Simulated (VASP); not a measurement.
Here is a VASP 6.6.1 calculation.

File INCAR:

```
SYSTEM = TaAgO3
PREC = Accurate
ENCUT = 600
EDIFF = 1E-7
ISMEAR = 0
SIGMA = 0.03
LREAL = .FALSE.
LASPH = .TRUE.
NELM = 80
ALGO = Normal
ISIF = 3
LWAVE = .FALSE.
LCHARG = .FALSE.
GGA = CA
IBRION = 2
NSW = 90
EDIFFG = -0.005
KPAR = 4
```

KPOINTS

```
regular mesh
0
G
  6 6 6
  0 0 0
```

POSCAR

```
TaAgO3                                  
1.0
    2.7101934551      1.5647309209      4.5747402326
   -2.7101934551      1.5647309209      4.5747402326
    0.0000000000     -3.1294618417      4.5747402326
  Ta              Ag              O             
     2     2     6
Direct
     0.0006475780848683    0.0006475780848683    0.0006475780848683
     0.5006475780848683    0.5006475780848683    0.5006475780848682
     0.2500890479507660    0.2500890479507660    0.2500890479507660
     0.7500890479507659    0.7500890479507660    0.7500890479507660
     0.8256976581934657    0.6752792180543739    0.2504864977165280
     0.2504864977165276    0.8256976581934657    0.6752792180543736
     0.6752792180543742    0.2504864977165281    0.8256976581934661
     0.7504864977165280    0.1752792180543742    0.3256976581934660
     0.1752792180543738    0.3256976581934659    0.7504864977165279
     0.3256976581934657    0.7504864977165276    0.1752792180543738
```

Potentials or basis: VASP PAW LDA potentials, release 64 (Ta_pv, Ag, O).

Command:

```sh
$ cat potpaw_LDA.64/Ta_pv/POTCAR potpaw_LDA.64/Ag/POTCAR potpaw_LDA.64/O/POTCAR > POTCAR
$ mpirun -np 4 vasp_std > vasp.out
```

Problem. What does it give for the band gap on the k mesh?

Solution. 1.61 eV, indirect (least direct gap 1.72 eV).

Final structure:
```cif
data_structure
_symmetry_space_group_name_H-M 'P 1'
_symmetry_Int_Tables_number 1
_cell_length_a 5.5457
_cell_length_b 5.5457
_cell_length_c 5.5457
_cell_angle_alpha 58.474
_cell_angle_beta 58.474
_cell_angle_gamma 58.474
_cell_volume 116.39
loop_
_atom_site_label
_atom_site_type_symbol
_atom_site_fract_x
_atom_site_fract_y
_atom_site_fract_z
_atom_site_occupancy
Ta1 Ta 0.00055 0.00055 0.00055 1
Ta2 Ta 0.50055 0.50055 0.50055 1
Ag1 Ag 0.25021 0.25021 0.25021 1
Ag2 Ag 0.75021 0.75021 0.75021 1
O1 O 0.82598 0.67505 0.25041 1
O2 O 0.25041 0.82598 0.67504 1
O3 O 0.67505 0.25041 0.82598 1
O4 O 0.75041 0.17505 0.32598 1
O5 O 0.17505 0.32598 0.75041 1
O6 O 0.32598 0.75041 0.17504 1
```

Caveat: spin-orbit coupling is left out, which moves the levels of the heavy elements. A k mesh can miss the band edges.

Cost: the LDA cell relaxation behind this (10 atoms in its input) took 3.1 min of wall time on 4 MPI ranks of Intel Xeon Platinum 8488C (Sapphire Rapids). The host was shared, so the time is rough.
